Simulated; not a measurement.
# CrSBr (Pmmn): further runs

Runs on CrSBr. Level: LDA+U. Tasks: relaxation of cell and atoms.

All numbers are computed with an electronic-structure code; they aren't measurements. Logs are shortened: lines on timing, memory, paths and dates and some standing lists are left out, and cuts for length are marked.

**1. The structure**

The structure is orthorhombic, space group Pmmn (No. 59). Conventional cell: a = 3.540 Å, b = 4.755 Å, c = 8.394 Å, α = 90.00°, β = 90.00°, γ = 90.00°. Around Br (site symmetry mm2) lie 2 Cr at 2.51 Å. Around Cr (site symmetry mm2) lie 4 S at 2.39 to 2.42 Å and 2 Br at 2.51 Å. Around S (site symmetry mm2) lie 4 Cr at 2.39 to 2.42 Å.

The cell is a database's computed one.

**2. Relaxation of cell and atoms, LDA+U, collinear spin, ferromagnetic start**

input.yaml

```yaml
crystal:
  lattice:
    - [3.54045614, 0.0, 0.0]
    - [0.0, 4.75547185, 0.0]
    - [0.0, 0.0, 8.39404235]
  atoms:
    - { symbol: Br, position: [0.5, 0.5, 0.33404214] }
    - { symbol: Br, position: [0.0, 0.0, 0.66595786] }
    - { symbol: Cr, position: [0.0, 0.5, 0.1212566], spin: 3.0 }
    - { symbol: Cr, position: [0.5, 0.0, 0.8787434], spin: 3.0 }
    - { symbol: S, position: [0.0, 0.0, 0.07049857] }
    - { symbol: S, position: [0.5, 0.5, 0.92950143] }
hamiltonian:
  xc: lda
  pseudopotentials: { kind: paw }
  hubbard: { sites: [{ species: Cr, l: d, u_eff: 1.0 }] }
magnetization:
  spin_polarized: true
kpoints:
  mp_grid: { grid: [8, 6, 3] }
scf:
  occupations: { method: fermi_dirac, width: 0.05 }
output:
  forces: true
  stress: true
  eigenvalues: true
relax:
  f_tol: 0.01
  max_steps: 40
  cell: { stress_tol: 0.05 }
```

Potentials or basis: built-in PAW.

Launch:

```
$ dft run input.yaml --threads 2 --pin off --max-ram 5632MiB --backend cpu --events-out ev --progress --plain --runs-dir out
```

Output:

```text
Warning: RAYON_NUM_THREADS=2 ignored (pool sized by the plan → 2); use --threads N
Br: projections on atomic orbitals take those of the free atom [Ar 3d10] 4s2 4p5, of charge +0.00 (hamiltonian.pseudopotentials.projection_atoms); the dataset's partial waves leave at most 2.8e-6 of an orbital's norm unspanned inside its sphere
Cr: projections on atomic orbitals take those of the free atom [Ne] 3s2 3p6 3d5 4s1, of charge +0.00 (hamiltonian.pseudopotentials.projection_atoms); the dataset's partial waves leave at most 7.0e-7 of an orbital's norm unspanned inside its sphere
S: projections on atomic orbitals take those of the free atom [Ne] 3s2 3p4, of charge +0.00 (hamiltonian.pseudopotentials.projection_atoms); the dataset's partial waves leave at most 1.6e-7 of an orbital's norm unspanned inside its sphere
Engine: dft, aarch64-unknown-linux-gnu
Pseudopotentials: kind: paw
Pseudopotential: Br, paw, valence charge 7, recommended cutoff 420 eV (normal), Br.paw
Pseudopotential: Cr, paw, valence charge 14, recommended cutoff 420 eV (normal), Cr.paw
Pseudopotential: S, paw, valence charge 6, recommended cutoff 420 eV (normal), S.paw
Functional definition: SPW92
  exchange = slater_x
  correlation = pw_c
Crystal: 6 atoms, lattice volume = 141.327 Å³
Basis set: ecut = 420 eV, 2721 PW (Γ)
Bands: 36, of which v1, the nominal top of the filled ones, is band 27 counted from 1 (26 counted from 0)
Symmetry: 8 space group operations
Space group: Pmmn (ITA 59), of the structure as read, at distance tolerance 5.2e-5 Å
Magnetic group: BNS 59.405 (UNI 503), of the structure as read, at distance tolerance 5.2e-5 Å
k-points: 40 of 144
Non-local potential: Br, projectors of the file, l = 0: 2, l = 1: 2, l = 2: 2
Non-local potential: Cr, projectors of the file, l = 0: 3, l = 1: 2, l = 2: 3, l = 3: 1
Non-local potential: S, projectors of the file, l = 0: 2, l = 1: 2, l = 2: 2
PAW form: soft (Blöchl's): semilocal exchange-correlation on the pseudo side does not see the compensation charge
PAW frozen core: Br, regenerated for the run's functional, and the local potential with it (the file was generated under x = pbe(κ = 0.804, μ = 0.2195149727645171), c = pbe(β = 0.06672455060314922))
PAW frozen core: Cr, regenerated for the run's functional, and the local potential with it (the file was generated under x = pbe(κ = 0.804, μ = 0.2195149727645171), c = pbe(β = 0.06672455060314922))
PAW frozen core: S, regenerated for the run's functional, and the local potential with it (the file was generated under x = pbe(κ = 0.804, μ = 0.2195149727645171), c = pbe(β = 0.06672455060314922))
PAW one-centre angular grid: Br, 110 points (default); XC on 64 Gauss nodes
PAW one-centre angular grid: Cr, 590 points (default); XC on 64 Gauss nodes
PAW one-centre angular grid: S, 110 points (default); XC on 64 Gauss nodes
Initial density: superposition of atomic densities (chi_scale 0.1, normalization cell, long waves kept (reshape's long-wave potential 0.92 eV rms))
Starting moments: Σ|m| = 6 μB on 2 of 6 sites
Initial wavefunctions: pseudopotential atomic-orbital guess
Functional: x = slater, c = lda
SCF iter   1: F=—  HF=-13782.586471 eV  |F-HF|=—  |Δ(HF+E_count)|=         —  Δρ=7.05e-2 (↑7.05e-2 ↓4.87e-2)  dr2=1.01e2  dr2_m=3.28e-1  M=5.100 μB ∫|m|=6.451 μB  β_m=1.00  ethr=3.10e-3  ⟨swp⟩=9.9  Hψ=14747  notcnv=0
preconditioner: auto → Kerker (q_TF=auto, 2.324 Å⁻¹)  [metal: Δε(μ)=0.002 eV  Ē_g=7.678 eV  σ=0.050 eV  W_gap=0.01  n_scr=30 (ndim 8)  ℏωp=19.3 eV  f_vac=0.092  D(μ)=6.07/eV (n_scr^D=56)]
spin=Collinear: Kerker preconditioning applied to the charge; magnetization (m = ρ↑ − ρ↓) channel mixes plain (no charge-response kernel on spin).
SCF iter   2: F=—  HF=-13778.424318 eV  |F-HF|=—  |Δ(HF+E_count)|=    4.16e0  Δρ=3.84e-2 (↑3.83e-2 ↓3.84e-2)  dr2=1.60e1  dr2_m=1.79e-1  M=6.000 μB ∫|m|=6.437 μB  β_m=1.00  ethr=3.10e-3  ⟨swp⟩=3.0  Hψ=6701  notcnv=0  defer=69
SCF iter   3: F=—  HF=-13776.990486 eV  |F-HF|=—  |Δ(HF+E_count)|=    1.43e0  Δρ=1.83e-2 (↑1.55e-2 ↓1.83e-2)  dr2=1.06e1  dr2_m=9.45e-2  M=6.000 μB ∫|m|=6.677 μB  β_m=1.00  ethr=3.10e-3  ⟨swp⟩=2.9  Hψ=6408  notcnv=0  defer=93
SCF iter   4: F=—  HF=-13775.949228 eV  |F-HF|=—  |Δ(HF+E_count)|=    1.04e0  Δρ=1.92e-2 (↑1.92e-2 ↓9.56e-3)  dr2=4.33e0  dr2_m=4.71e-2  M=6.000 μB ∫|m|=6.843 μB  β_m=1.00  ethr=3.10e-3  ⟨swp⟩=2.9  Hψ=5206  notcnv=0  defer=102
SCF iter   5: F=—  HF=-13775.520748 eV  |F-HF|=—  |Δ(HF+E_count)|=   4.28e-1  Δρ=2.04e-2 (↑2.04e-2 ↓1.11e-2)  dr2=1.58e0  dr2_m=4.06e-2  M=6.000 μB ∫|m|=6.691 μB  β_m=0.30  ethr=3.10e-3  ⟨swp⟩=4.0  Hψ=6598  notcnv=0  defer=110
SCF iter   6: F=—  HF=-13775.277086 eV  |F-HF|=—  |Δ(HF+E_count)|=   2.44e-1  Δρ=7.83e-3 (↑7.83e-3 ↓6.09e-3)  dr2=3.38e-1  dr2_m=6.68e-3  M=6.000 μB ∫|m|=6.828 μB  β_m=1.00  ethr=2.92e-3  ⟨swp⟩=2.8  Hψ=4951  notcnv=0  defer=110
SCF iter   7: F=—  HF=-13775.253176 eV  |F-HF|=—  |Δ(HF+E_count)|=   2.39e-2  Δρ=2.92e-3 (↑2.92e-3 ↓2.79e-3)  dr2=1.19e-1  dr2_m=2.02e-4  M=6.000 μB ∫|m|=6.821 μB  β_m=0.30  ethr=6.25e-4  ⟨swp⟩=2.3  Hψ=5390  notcnv=0  defer=120
SCF iter   8: F=—  HF=-13775.261860 eV  |F-HF|=—  |Δ(HF+E_count)|=   8.68e-3  Δρ=2.99e-3 (↑2.99e-3 ↓2.21e-3)  dr2=5.97e-2  dr2_m=3.40e-4  M=6.000 μB ∫|m|=6.831 μB  β_m=1.00  ethr=2.20e-4  ⟨swp⟩=2.4  Hψ=3985  notcnv=0  defer=120
[... 184 lines left out ...]
SCF iter  14: F=—  HF=-13775.447604 eV  |F-HF|=—  |Δ(HF+E_count)|=   1.44e-5  Δρ=2.76e-5 (↑1.77e-5 ↓2.76e-5)  dr2=4.16e-6  dr2_m=8.31e-8  M=6.000 μB ∫|m|=6.592 μB  β_m=0.95  ethr=1.64e-7  ⟨swp⟩=2.0  Hψ=3548  notcnv=0  defer=114
SCF iter  15: F=—  HF=-13775.447604 eV  |F-HF|=—  |Δ(HF+E_count)|=   4.24e-7  Δρ=6.69e-6 (↑6.69e-6 ↓4.14e-6)  dr2=1.98e-7  dr2_m=5.31e-9  M=6.000 μB ∫|m|=6.593 μB  β_m=0.98  ethr=7.71e-9  ⟨swp⟩=2.2  Hψ=3981  notcnv=0  defer=114
SCF iter  16: F=-13775.447604 eV  HF=-13775.447604 eV  |F-HF|=2.62e-10  |Δ(HF+E_count)|=   2.35e-9  Δρ=1.53e-6 (↑1.35e-6 ↓1.53e-6)  dr2=9.42e-9  dr2_m=9.96e-10  M=6.000 μB ∫|m|=6.593 μB  ethr=1.85e-10  ⟨swp⟩=2.9  Hψ=5969  notcnv=0
SCF 1 converged in 16 iterations: F = -13775.447604 eV  dr2 = 9.42e-9
a single-point calculation of the run's input, under the relaxation's own `scf.mixing.negative_modes` where the relaxation goes by `scf.lower_state_search: light` itself or types `scf.max_iter`, was made at the relaxed geometry, from the atoms, in 16 SCF iterations in all. It converged +0.0 meV from the relaxation's final energy, with moments (0.01, 0.01, 2.67, 2.67, -0.09, -0.09 Bohr magnetons, atom by atom), which does not count as lower, and the relaxation's result stands. No further magnetic order was relaxed to its end, and one can end lower (see `relax.adjacent_minimum`).
SCF converged after 7 iterations
Magnetization: 6.0000 μB (30.0000 up, 24.0000 down)
Absolute magnetization: 6.5895 μB (∫|ρ↑−ρ↓|, with the PAW one-centre terms)
Spin contamination: 0.1352 ħ² per cell (⟨S²⟩ above its minimum at these occupations)
Per-site moments (μB) at R_I (Å): [(0.010109646681032753, 1.017039807116938), (0.010109646681032404, 1.0170398071169382), (2.668734973259592, 0.9669476550792705), (2.6687349732595926, 0.9669476550792709), (-0.09017763926238934, 0.9669476550792709), (-0.09017763926238942, 0.9669476550792705)]
Free energy (F): -13775.447604 eV
Harris-Foulkes:  -13775.447604 eV  (|F-HF|=1.09e-11)
Internal energy: -13775.446900 eV  (E = F + TS)
E sigma→0 (E₀):  -13775.447252 eV
Entropy (-TS):   -0.000704 eV (-0.117 meV/atom)
Fermi energy:    7.038585 eV
--- Per-component energies (eV) ---
  E_band       = -623.386544
  E_kinetic    = 1169.764039
  E_local      = -6163.470009  (includes V_loc(G=0)·N_el)
  E_nonlocal   = 375.376564
  E_hartree    = 2628.535326
  E_xc         = -991.435347
  E_vxc        = -739.864525  (∫ρ·V_xc dr)
  E_hubbard    = 1.278242  (on-site DFT+U / exact-exchange correction)
  E_vhub       = -2.280590  (the Hubbard potential's part of the band-sum identity)
  E_paw        = -7745.094490  (= ΣΔE_a)
  E_vpaw       = -519.983048  (= ΣTr[D̂ρ^β])
  E_aug_tail   = 0.000708  (compensation charges beyond the density's cutoff)
  E_ewald      = -3051.851599
  E_core_change = 1.449667  (= ΣΔE_core)
  E_smearing   = -0.000704  (= −TS)
  E_closure    = 0.000000  (closes the sum)
  Σ components = -13775.447604   (vs F -13775.447604, Δ=0.00e0)
--- Forces (eV/Å), atoms counted from 1 ---
  atom   1  Br    -0.00000000    -0.00000000     0.00167567
  atom   2  Br     0.00000000     0.00000000    -0.00167567
  atom   3  Cr     0.00000000    -0.00000000    -0.00322488
  atom   4  Cr    -0.00000000     0.00000000     0.00322488
  atom   5  S     -0.00000000    -0.00000000    -0.00060624
  atom   6  S      0.00000000     0.00000000     0.00060624
  max |Σ_I F_I| component: 1.08e-18 eV/Å
--- Stress (GPa, compression-positive) ---
       -0.021292      -0.000000       0.000000
       -0.000000      -0.026593      -0.000000
        0.000000      -0.000000      -0.023162
  P = ⅓ Tr σ = -0.0237 GPa (-0.237 kbar)
--- Band table (eV; the first three rows and the last of 80) ---
  k-point 0 ↑: bands = ["-65.2909", "-65.2891", "-37.0193", "-37.0050", "-36.9952", "-36.9842", "-36.9527", "-36.9460", "-8.6099", "-8.0633", "-7.1302", "-5.2857", "0.9054", "1.4049", "1.9864", "2.7825", "3.4157", "3.5221", "3.8327", "3.8835", "4.4644", "4.7725", "4.9652", "5.1313", "5.3867", "5.5143", "5.7988", "6.1924", "6.5119", "6.7106", "7.3676", "7.3832", "8.6620", "8.8796", "11.4214", "11.7941"]
  k-point 1 ↑: bands = ["-65.2909", "-65.2891", "-37.0193", "-37.0050", "-36.9952", "-36.9842", "-36.9527", "-36.9460", "-8.5082", "-8.2273", "-7.0619", "-5.2853", "0.9082", "1.1975", "2.3451", "2.7958", "3.3186", "3.4410", "3.9473", "4.0203", "4.6288", "4.6373", "4.7727", "5.1736", "5.3864", "5.4944", "5.5773", "6.0237", "6.3105", "6.9108", "7.2271", "7.5412", "8.7372", "8.8854", "11.8184", "12.6149"]
  k-point 2 ↑: bands = ["-65.2908", "-65.2892", "-37.0191", "-37.0077", "-36.9931", "-36.9844", "-36.9523", "-36.9464", "-8.5523", "-8.0808", "-7.0225", "-5.4027", "0.6687", "1.6529", "1.8563", "2.7952", "3.4272", "3.4542", "3.6664", "3.8629", "4.4410", "4.7008", "4.8520", "4.9475", "5.3406", "5.5303", "5.9377", "6.1035", "6.2314", "6.2544", "7.8850", "8.4281", "8.7251", "8.9456", "11.8102", "12.1891"]
  k-point 39 ↓: bands = ["-62.4195", "-62.4195", "-34.2244", "-34.2244", "-34.2073", "-34.2073", "-34.1604", "-34.1604", "-7.7393", "-7.7393", "-5.6576", "-5.6576", "0.7729", "0.7729", "2.3751", "2.3751", "3.3112", "3.3112", "3.8055", "3.8055", "3.9984", "3.9984", "4.9391", "4.9391", "8.5101", "8.5101", "9.0210", "9.0210", "9.2036", "9.2036", "10.4749", "10.4749", "10.6416", "10.6416", "13.3759", "13.3759"]
--- Relaxed structure (6 steps of the walk, 6 accepted, 1 SCFs on fresh bases) ---
  F+E_penalty+E_count = -13775.44760392 eV   max|allowed force component| = 3.225e-3 eV/Å   (the final SCF, on the basis selected at the relaxed cell)
  cell:  # Å, volume = 125.3784 Å³
    - [3.4662139551519515, 0.0, 0.0]
    - [0.0, 4.6294232565376054, 0.0]
    - [0.0, 0.0, 7.813409940924403]
  atoms:
    - { symbol: Br, position: [0.5, 0.5000000000000001, 0.35363151222934397] }
    - { symbol: Br, position: [0.0, 0.0, 0.6463684877706558] }
    - { symbol: Cr, position: [0.0, 0.5000000000000001, 0.12919067785112046] }
    - { symbol: Cr, position: [0.5, 0.0, 0.8708093221488794] }
    - { symbol: S, position: [0.0, 0.0, 0.0728157734364486] }
    - { symbol: S, position: [0.5, 0.5000000000000001, 0.9271842265635514] }
```

Wall time 2.4 min (2 threads of Arm Neoverse V1, shared host); peak memory 0.71 GiB.

What came out:

```yaml
Free_energy: -13775.4476 eV
Relaxed_volume: 20.90 Å³/atom
Relaxed_cell: a = 3.466 Å, b = 4.629 Å, c = 7.813 Å, α = 90.00°, β = 90.00°, γ = 90.00°
Space_group_after_relaxing_to_0.05_Å: Pmmn (No. 59)
Energy_gained_by_relaxing: 28.5 meV/atom
Ionic_steps: 8
Pressure_after_relaxing: 0.0 GPa
Largest_force_after_relaxing: 0.003 eV/Å
Band_gap_on_the_k_mesh: 0.32 eV, direct
Net_moment: 6.00 μB per cell
Absolute_moment: 6.59 μB per cell
Site_moments: Br +0.01; Cr +2.67; S -0.09 μB
```

Forces on the atoms (eV/Å):
```
Br   0.000  0.000  0.002
Br   0.000  0.000 -0.002
Cr   0.000  0.000 -0.003
Cr   0.000  0.000  0.003
S    0.000  0.000 -0.001
S    0.000  0.000  0.001
```

Step by step:
| step | energy change (eV) | largest force (eV/Å) | volume (Å³) |
| --- | --- | --- | --- |
| 1 | 0.0000 | 0.4079 | 141.33 |
| 2 | -0.1515 | 0.2561 | 130.50 |
| 3 | -0.1713 | 0.0649 | 126.09 |
| 4 | -0.1738 | 0.0226 | 125.47 |
| 5 | -0.1740 | 0.0213 | 125.73 |
| 6 | -0.1744 | 0.0035 | 125.38 |
| 7 | -0.1711 | 0.0032 | 125.38 |
| 8 | -0.1711 | 0.0032 | 125.38 |

Final structure:
```cif
data_structure
_symmetry_space_group_name_H-M 'P 1'
_symmetry_Int_Tables_number 1
_cell_length_a 3.4662
_cell_length_b 4.6294
_cell_length_c 7.8134
_cell_angle_alpha 90.000
_cell_angle_beta 90.000
_cell_angle_gamma 90.000
_cell_volume 125.38
loop_
_atom_site_label
_atom_site_type_symbol
_atom_site_fract_x
_atom_site_fract_y
_atom_site_fract_z
_atom_site_occupancy
Br1 Br 0.50000 0.50000 0.35363 1
Br2 Br 0.00000 0.00000 0.64637 1
Cr1 Cr 0.00000 0.50000 0.12919 1
Cr2 Cr 0.50000 0.00000 0.87081 1
S1 S 0.00000 0.00000 0.07282 1
S2 S 0.50000 0.50000 0.92718 1
```

Eigenvalues of the final occupation matrices:
```tsv
site	spin	trace	eigenvalues
site 1	1	3.93	0.50 0.51 0.96 0.98 0.98
site 1	2	0.91	0.10 0.10 0.10 0.30 0.30
site 2	1	3.93	0.50 0.51 0.96 0.98 0.98
site 2	2	0.91	0.10 0.10 0.10 0.30 0.30
```

Caveat: the magnetic or orbital state may not be the lowest; odd divisions of the mesh miss points on the zone boundary, where band edges often lie, so the gap on the mesh can be too wide; the plane-wave basis is chosen anew once the cell has moved, so the energies of steps on either side of that aren't comparable; only a ferromagnetic start was run, and an antiferromagnetic order may lie lower in energy; the PAW data sets come from PBE, with cores solved anew for the run's functional, which leaves a small shift of forces and pressure. The state reached can hang on the start; a lower one may exist.

**3. Relaxation of cell and atoms, LDA+U, collinear spin, ferromagnetic start**

input.yaml, as its differences from that of step 2:

```diff
@@ -15,3 +15,3 @@
   pseudopotentials: { kind: paw }
-  hubbard: { sites: [{ species: Cr, l: d, u_eff: 1.0 }] }
+  hubbard: { sites: [{ species: Cr, l: d, u_eff: 2.0 }] }
 magnetization:
```

Potentials or basis: built-in PAW.

Launch:

```
$ dft run input.yaml --threads 2 --pin off --max-ram 5632MiB --backend cpu --events-out ev --progress --plain --runs-dir out
```

Wall time 2.5 min (2 threads of Arm Neoverse V1, shared host); peak memory 0.71 GiB.

Results (log left out):

* Free energy: -13774.2006 eV
* Relaxed volume: 21.06 Å³/atom
* Relaxed cell: a = 3.481 Å, b = 4.653 Å, c = 7.803 Å, α = 90.00°, β = 90.00°, γ = 90.00°
* Space group after relaxing (to 0.05 Å): Pmmn (No. 59)
* Energy gained by relaxing: 21.5 meV/atom
* Ionic steps: 8
* Pressure after relaxing: 0.0 GPa
* Band gap on the k mesh: 0.41 eV, direct
* Net moment: 6.00 μB per cell
* Absolute moment: 6.84 μB per cell
* Site moments: Br -0.01; Cr +2.75; S -0.13 μB

The path:
```csv
step,energy change (eV),largest force (eV/Å),volume (Å³)
1,0.0000,0.3334,141.33
2,-0.1109,0.2043,131.47
3,-0.1286,0.0669,126.99
4,-0.1314,0.0255,126.42
5,-0.1317,0.0133,126.63
6,-0.1320,0.0010,126.36
7,-0.1289,0.0011,126.36
8,-0.1289,0.0011,126.36
```

Final structure:
```yaml
crystal:
  lattice:
    - [3.48073, 0.00000, 0.00000]
    - [0.00000, 4.65252, 0.00000]
    - [0.00000, 0.00000, 7.80278]
  atoms:
    - { symbol: Br, position: [0.50000, 0.50000, 0.35464] }
    - { symbol: Br, position: [0.00000, 0.00000, 0.64536] }
    - { symbol: Cr, position: [0.00000, 0.50000, 0.12984] }
    - { symbol: Cr, position: [0.50000, 0.00000, 0.87016] }
    - { symbol: S, position: [0.00000, 0.00000, 0.07348] }
    - { symbol: S, position: [0.50000, 0.50000, 0.92652] }
```

Levels at points of the mesh, in eV from the valence-band top:
Spin up:
| k point | band 26 | band 27 | band 28 | band 29 | band 30 | band 31 | band 32 | band 33 | band 34 | band 35 |
| --- | --- | --- | --- | --- | --- | --- | --- | --- | --- | --- |
| (0.00, 0.00, 0.00) | -1.40 | -0.97 | -0.50 | -0.50 | -0.09 | 0.57 | 0.57 | 1.88 | 2.10 | 4.71 |
| (0.00, -0.50, 0.00) | -1.43 | -0.81 | -0.81 | -0.72 | -0.72 | 2.23 | 2.23 | 2.53 | 2.53 | 5.54 |
| (-0.50, 0.00, 0.00) | -1.53 | -1.44 | -1.44 | -0.80 | -0.80 | 0.44 | 0.44 | 1.93 | 1.93 | 5.10 |
| (-0.50, -0.50, 0.00) | -1.63 | -1.51 | -1.51 | -0.89 | -0.89 | 2.08 | 2.08 | 2.60 | 2.60 | 5.71 |
Spin down:
| k point | band 22 | band 23 | band 24 | band 25 | band 26 | band 27 |
| --- | --- | --- | --- | --- | --- | --- |
| (0.00, 0.00, 0.00) | -0.97 | -0.48 | -0.40 | 1.51 | 1.74 | 1.82 |
| (0.00, -0.50, 0.00) | -1.65 | -1.61 | -1.61 | 1.68 | 1.68 | 2.54 |
| (-0.50, 0.00, 0.00) | -2.00 | -1.77 | -1.77 | 1.87 | 1.87 | 2.33 |
| (-0.50, -0.50, 0.00) | -2.42 | -1.84 | -1.84 | 2.22 | 2.22 | 2.74 |

Eigenvalues of the final occupation matrices:
```
  site  spin  trace               eigenvalues
site 1     1   3.96  0.50 0.52 0.97 0.98 0.98
site 1     2   0.84  0.09 0.09 0.09 0.28 0.29
site 2     1   3.96  0.50 0.52 0.97 0.98 0.98
site 2     2   0.84  0.09 0.09 0.09 0.28 0.29
```

Caveat: the magnetic or orbital state may not be the lowest; odd divisions of the mesh miss points on the zone boundary, where band edges often lie, so the gap on the mesh can be too wide; the plane-wave basis is chosen anew once the cell has moved, so the energies of steps on either side of that aren't comparable; only a ferromagnetic start was run, and an antiferromagnetic order may lie lower in energy; the PAW data sets come from PBE, with cores solved anew for the run's functional, which leaves a small shift of forces and pressure.

(Part 1 of 2 ends here.)
